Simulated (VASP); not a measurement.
# CaF2 (Fluorite) (Fm-3m) in VASP: a series of runs, part 4 of 4

VASP 6.6.1.

## Step 6: Relaxation of the atoms, PBEsol (a relaxed cell with its volume scaled by 1.04)

INCAR

```
  PREC = Accurate
  ENCUT = 600
  EDIFF = 1E-7
  ISMEAR = 0
  SIGMA = 0.03
  LREAL = False
  LASPH = True
  NELM = 80
  ALGO = Fast
  ISIF = 2
  LWAVE = False
  LCHARG = False
  GGA = PS
  IBRION = 2
  NSW = 40
  EDIFFG = -0.01
```

KPOINTS

```
regular mesh
0
Gamma
  8 8 8
```

POSCAR

```
CaF2                                    
1.0
    0.0000000000      2.7480080974      2.7480080974
    2.7480080974      0.0000000000      2.7480080974
    2.7480080974      2.7480080974      0.0000000000
  Ca              F             
     1     2
Direct
     0.0000000000000000    0.0000000000000000    0.0000000000000000
     0.2500000000000000    0.2500000000000000    0.2500000000000000
     0.7500000000000000    0.7500000000000000    0.7500000000000000
```

Potentials or basis: VASP PAW PBE potentials, release 64 (Ca_sv, F).

Run with:

```
cat potpaw_PBE.64/Ca_sv/POTCAR potpaw_PBE.64/F/POTCAR > POTCAR
mpirun -np 1 vasp_std > vasp.out
```

OUTCAR:

```text
PREC = Accurate
   ENCUT = 600
   EDIFF = 1E-7
   ISMEAR = 0
   LREAL = False
   LASPH = True
   NELM = 80
   ISIF = 2
   GGA = PS
   IBRION = 2
   NSW = 40
   EDIFFG = -0.01

 ion  position               nearest neighbor table
   1  0.000  0.000  0.000-   2 2.38   3 2.38   3 2.38   3 2.38   3 2.38   2 2.38   2 2.38   2 2.38

   2  0.250  0.250  0.250-   1 2.38   1 2.38   1 2.38   1 2.38
   3  0.750  0.750  0.750-   1 2.38   1 2.38   1 2.38   1 2.38

  LATTYP: Found a face centered cubic cell.
 ALAT       =     5.4960161948

  Lattice vectors:

 A1 = (   0.0000000000,   2.7480080974,   2.7480080974)
 A2 = (   2.7480080974,   0.0000000000,   2.7480080974)
 A3 = (   2.7480080974,   2.7480080974,   0.0000000000)

Analysis of symmetry for initial positions (statically):
=====================================================================
 Subroutine PRICEL returns:
 Original cell was already a primitive cell.

 Routine SETGRP: Setting up the symmetry group for a
 face centered cubic supercell.

 Subroutine GETGRP returns: Found 48 space group operations
 (whereof 48 operations were pure point group operations)
[... 165 lines left out ...]
  free energy    TOTEN  =       -17.89296908 eV

  energy without entropy =      -17.89296908  energy(sigma->0) =      -17.89296908

 E-fermi :  -0.9754     XC(G=0):  -9.8011

 val. band max:       -1.1820154381   @ k =   0.5000   0.5000   0.0000
 cond. band min:       5.8085268917   @ k =   0.0000   0.0000   0.0000
 fundamental gap:      6.9905423298
 Fermi energy:        -0.9753755517

 k-point     1 :       0.0000    0.0000    0.0000
  band No.  band energies     occupation
      1     -37.0831      2.00000
      2     -20.9591      2.00000
      3     -20.1980      2.00000
      4     -18.1070      2.00000
      5     -18.1070      2.00000
      6     -18.1070      2.00000
[... 433 lines left out ...]
      3     -20.7889      2.00000
      4     -18.1711      2.00000
      5     -17.9503      2.00000
      6     -17.7006      2.00000
[... 8 lines left out ...]
     15       8.5204      0.00000
     16       8.9681      0.00000

 [... further k-points ...]
[... 5 lines left out ...]
  --------------------------------------------------------------------------------------
  -------------------------------------------------------------------------------------
  Total       -0.8090485     -0.8090485     -0.8090485     -0.0000000      0.0000000     -0.0000000
  in kB      -31.2320971    -31.2320971    -31.2320971     -0.0000000      0.0000000     -0.0000000
  external PRESSURE =     -31.2320971 kB  Pullay stress =       0.0000000 kB

 VOLUME and BASIS-vectors are now :
 -----------------------------------------------------------------------------
  energy-cutoff  :      600.00
  volume of cell :       41.50
      direct lattice vectors                 reciprocal lattice vectors
     0.000000000  2.748008097  2.748008097    -0.181949973  0.181949973  0.181949973
     2.748008097  0.000000000  2.748008097     0.181949973 -0.181949973  0.181949973
     2.748008097  2.748008097  0.000000000     0.181949973  0.181949973 -0.181949973

 POSITION                                       TOTAL-FORCE (eV/Angst)
 -----------------------------------------------------------------------------------
      0.00000      0.00000      0.00000         0.000000     -0.000000     -0.000000
      1.37400      1.37400      1.37400        -0.000000      0.000000      0.000000
      4.12201      4.12201      4.12201        -0.000000     -0.000000     -0.000000
 -----------------------------------------------------------------------------------
    total drift:                                0.000000     -0.000000      0.000000

  FREE ENERGIE OF THE ION-ELECTRON SYSTEM (eV)
  ---------------------------------------------------
  free  energy   TOTEN  =       -17.8929690833 eV

  energy  without entropy=      -17.8929690833  energy(sigma->0) =      -17.89296908

 reached required accuracy - stopping structural energy minimisation
```

OSZICAR:

```text
N       E                     dE             d eps       ncg     rms          rms(c)
DAV:   1     0.238830096630E+03    0.23883E+03   -0.15085E+04   928   0.170E+03
DAV:   2    -0.814122002324E+01   -0.24697E+03   -0.24156E+03  1184   0.410E+02
DAV:   3    -0.185941867029E+02   -0.10453E+02   -0.10445E+02  1104   0.955E+01
DAV:   4    -0.189770257657E+02   -0.38284E+00   -0.38276E+00  1512   0.136E+01
[... 15 lines left out ...]
RMM:  20    -0.178929686122E+02   -0.42494E-06   -0.48329E-06  1013   0.995E-03    0.828E-04
RMM:  21    -0.178929689488E+02   -0.33654E-06   -0.23093E-06   920   0.683E-03    0.108E-03
RMM:  22    -0.178929689544E+02   -0.56616E-08   -0.11405E-06   891   0.524E-03    0.342E-04
RMM:  23    -0.178929690703E+02   -0.11585E-06   -0.58257E-07   824   0.358E-03    0.877E-05
RMM:  24    -0.178929690833E+02   -0.13053E-07   -0.26085E-07   650   0.266E-03
   1 F= -.17892969E+02 E0= -.17892969E+02  d E =-.178930E+02
```

Wall time 17 s (1 thread of Intel Xeon 6975P-C (Granite Rapids), shared host); peak memory 0.18 GiB.

What came out:

| Property | Result |
| --- | --- |
| Free energy | -17.8930 eV |
| Pressure after relaxing | -3.1 GPa |
| Band gap on the k mesh | 6.99 eV, indirect (least direct gap 7.25 eV) |

Final structure:
```
Ca F
1.0
     0.00000    2.74801    2.74801
     2.74801    0.00000    2.74801
     2.74801    2.74801    0.00000
Ca F
1 2
Direct
  0.00000 0.00000 0.00000
  0.25000 0.25000 0.25000
  0.75000 0.75000 0.75000
```

Levels at points of the mesh, in eV from the valence-band top:
```tsv
k point	band 9	band 10	band 11	band 12	band 13	band 14	band 15	band 16
(0.00, 0.00, 0.00)	-2.09	-0.26	-0.26	-0.26	6.99	9.05	9.05	11.08
(0.50, 0.00, 0.00)	-1.29	-1.23	-0.83	-0.83	9.27	9.27	9.59	10.45
(0.50, 0.50, 0.00)	-1.64	-0.36	-0.36	0.00	7.98	9.37	9.97	10.74
```

Caveat: the relaxation stopped at its first step, so nothing moved; the PAW data sets were made with another functional, which shifts forces and pressure a little. A k mesh can miss the band edges.

## Step 7: Relaxation of the atoms, PBEsol (a relaxed cell with its volume scaled by 1.06)

INCAR is that of step 6.

KPOINTS is that of step 6.

POSCAR

```
CaF2                                    
1.0
    0.0000000000      2.7655118056      2.7655118056
    2.7655118056      0.0000000000      2.7655118056
    2.7655118056      2.7655118056      0.0000000000
  Ca              F             
     1     2
Direct
     0.0000000000000000    0.0000000000000000    0.0000000000000000
     0.2500000000000000    0.2500000000000000    0.2500000000000000
     0.7500000000000000    0.7500000000000000    0.7500000000000000
```

Run with:

```
cat potpaw_PBE.64/Ca_sv/POTCAR potpaw_PBE.64/F/POTCAR > POTCAR
mpirun -np 1 vasp_std > vasp.out
```

It took 16 s on 1 thread of Intel Xeon 6975P-C (Granite Rapids), shared host; peak memory 0.18 GiB.

The run converged. Its results:

| Item | Value |
| --- | --- |
| Free energy | -17.8760 eV |
| Pressure after relaxing | -4.5 GPa |
| Band gap on the k mesh | 6.88 eV, indirect (least direct gap 7.14 eV) |

Final structure:
```yaml
crystal:
  lattice:
    - [0.00000, 2.76551, 2.76551]
    - [2.76551, 0.00000, 2.76551]
    - [2.76551, 2.76551, 0.00000]
  atoms:
    - { symbol: Ca, position: [0.00000, 0.00000, 0.00000] }
    - { symbol: F, position: [0.25000, 0.25000, 0.25000] }
    - { symbol: F, position: [0.75000, 0.75000, 0.75000] }
```

Levels at points of the mesh, in eV from the valence-band top:
| k point | band 9 | band 10 | band 11 | band 12 | band 13 | band 14 | band 15 | band 16 |
| --- | --- | --- | --- | --- | --- | --- | --- | --- |
| (0.00, 0.00, 0.00) | -2.03 | -0.25 | -0.25 | -0.25 | 6.88 | 8.98 | 8.98 | 10.93 |
| (0.50, 0.00, 0.00) | -1.27 | -1.21 | -0.82 | -0.82 | 9.18 | 9.18 | 9.47 | 10.36 |
| (0.50, 0.50, 0.00) | -1.61 | -0.35 | -0.35 | 0.00 | 7.93 | 9.26 | 9.87 | 10.61 |

Caveat: the relaxation stopped at its first step, so nothing moved; the PAW data sets were made with another functional, which shifts forces and pressure a little. A k mesh can miss the band edges.

## Step 8: Overview

```tsv
cell	gap on the mesh (eV)	pressure (GPa)
atoms relaxed from: a relaxed cell with its volume scaled by 0.96	7.45	4.0
atoms relaxed from: a relaxed cell with its volume scaled by 0.98	7.33	1.9
atoms relaxed	7.21	0.0
atoms relaxed from: a relaxed cell with its volume scaled by 1.02	7.10	-1.6
atoms relaxed from: a relaxed cell with its volume scaled by 1.04	6.99	-3.1
atoms relaxed from: a relaxed cell with its volume scaled by 1.06	6.88	-4.5
```

Alike in all rows: task relaxation of the atoms; level PBEsol; potentials or basis VASP PAW PBE potentials, release 64 (Ca_sv, F); no spin polarisation; k mesh 8 × 8 × 8; cutoff (eV) 600; smearing gaussian 0.03 eV.

Caveats: the relaxation stopped at its first step, so nothing moved; the PAW data sets were made with another functional, which shifts forces and pressure a little.

Absolute energies hang on the potentials; compare differences alone.
